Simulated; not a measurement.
Input and command of a calculation (plane waves; scalar-relativistic PAW potentials unless the input names others):

```yaml
crystal:
  lattice:
    - [4.016993223, 0.0, 0.0]
    - [-2.0084966115, 3.4788181779, 0.0]
    - [0.0, 0.0, 7.0783031132]
  atoms:
    - { symbol: In, position: [0.6666666667, 0.3333333333, 0.5063908444] }
    - { symbol: In, position: [0.3333333333, 0.6666666667, 0.0063908444] }
    - { symbol: P, position: [0.6666666667, 0.3333333333, 0.8686101556] }
    - { symbol: P, position: [0.3333333333, 0.6666666667, 0.3686101556] }
basis:
  ecutwfc: 420
  ecutrho_ratio: 2
kpoints:
  mp_grid: { grid: [12, 12, 6] }
hamiltonian:
  xc: pbe
scf:
  occupations: { method: gaussian, width: 0.02 }
  max_iter: 50
output:
  forces: true
  eigenvalues: true
  stress: true
```

```bash
dft run input.yaml --threads 1 --pin off --max-ram 2560MiB --backend cpu --events-out ev --progress --plain --runs-dir out
```

Abridged log:
```
Warning: basis.ecutrho_ratio = 2 (ecutrho = 840 eV) is below the records' recommended 1680 eV
Basis set: ecut = 420 eV, 1955 PW (Γ), exchange–correlation on 48×48×80 points (8 copies of the dense FFT grid, shifted against one another)
Bands: 22, of which v1, the nominal top of the filled ones, is band 18 counted from 1 (17 counted from 0)
Symmetry: 12 space group operations
k-points: 76 of 864 (time reversal used)
SCF iter   1: F=—  HF=-12707.813324 eV  |F-HF|=—  |Δ(HF+E_count)|=         —  Δρ=1.85e-3  dr2=6.57e-3  ethr=1.77e-3  ⟨swp⟩=7.8  Hψ=9611  notcnv=0
SCF iter   2: F=—  HF=-12707.807393 eV  |F-HF|=—  |Δ(HF+E_count)|=   5.93e-3  Δρ=9.24e-4  dr2=1.07e-3  ethr=1.82e-5  ⟨swp⟩=2.6  Hψ=4076  notcnv=0
SCF iter   3: F=—  HF=-12707.807282 eV  |F-HF|=—  |Δ(HF+E_count)|=   1.11e-4  Δρ=3.08e-4  dr2=1.61e-4  ethr=2.98e-6  ⟨swp⟩=3.0  Hψ=3150  notcnv=0
SCF iter   4: F=—  HF=-12707.807337 eV  |F-HF|=—  |Δ(HF+E_count)|=   5.51e-5  Δρ=1.38e-4  dr2=2.12e-5  ethr=4.46e-7  ⟨swp⟩=2.0  Hψ=2145  notcnv=0
SCF iter   5: F=—  HF=-12707.807357 eV  |F-HF|=—  |Δ(HF+E_count)|=   2.07e-5  Δρ=2.44e-5  dr2=6.14e-7  ethr=5.88e-8  ⟨swp⟩=3.0  Hψ=3553  notcnv=0
SCF iter   6: F=-12707.807358 eV  HF=-12707.807358 eV  |F-HF|=4.23e-8  |Δ(HF+E_count)|=   6.30e-7  Δρ=4.70e-6  dr2=2.43e-8  ethr=2.78e-10  ⟨swp⟩=7.4  Hψ=8342  notcnv=0
SCF 1 converged in 6 iterations: F = -12707.807358 eV  dr2 = 2.43e-8
SCF converged after 6 iterations
Free energy (F): -12707.807358 eV
Harris-Foulkes:  -12707.807358 eV  (|F-HF|=4.23e-8)
Internal energy: -12707.807358 eV  (E = F + TS)
E sigma→0 (E₀):  -12707.807358 eV
Fermi energy:    7.667905 eV
--- Forces (eV/Å), atoms counted from 1 ---
  atom   1  In     0.00000000     0.00000000     0.00047015
  atom   2  In     0.00000000     0.00000000     0.00047015
  atom   3  P      0.00000000     0.00000000    -0.00045126
  atom   4  P      0.00000000     0.00000000    -0.00045126
--- Stress (GPa, compression-positive) ---
        6.741927       0.000000       0.000000
        0.000000       6.741927       0.000000
        0.000000       0.000000       0.030786
  P = ⅓ Tr σ = 4.5049 GPa (45.049 kbar)
settings of this run that can trade accuracy for cost: basis.ecutrho_ratio < 4. Do not mix this run's numbers with those of runs without the same settings; the input reference describes each key
```

One setting here is unusual or wrong in general: a density cutoff too low for products of the waves, which reach up to 4 times the waves' cutoff (basis.ecutrho_ratio: not typed → 2). For this cell it did little harm to the result: the run converged in 6 SCF iterations with an energy at zero smearing 0.32 meV/atom below the reference's, pressure 4.50 GPa, largest force 0.000 eV/Å, gap on the mesh 0.45 eV. A reference run on usual settings, whose relaxation ended at this geometry, converged, and the end of its own relaxation has pressure 4.48 GPa, largest force 0.000 eV/Å, gap on the mesh 0.45 eV (its cell was held, or driven to that pressure on purpose).

The run took 12 s on 1 thread of Intel(R) Xeon(R) Platinum 8259CL CPU @ 2.50GHz (Skylake/Cascade Lake), on a shared host, peak memory 0.44 GiB.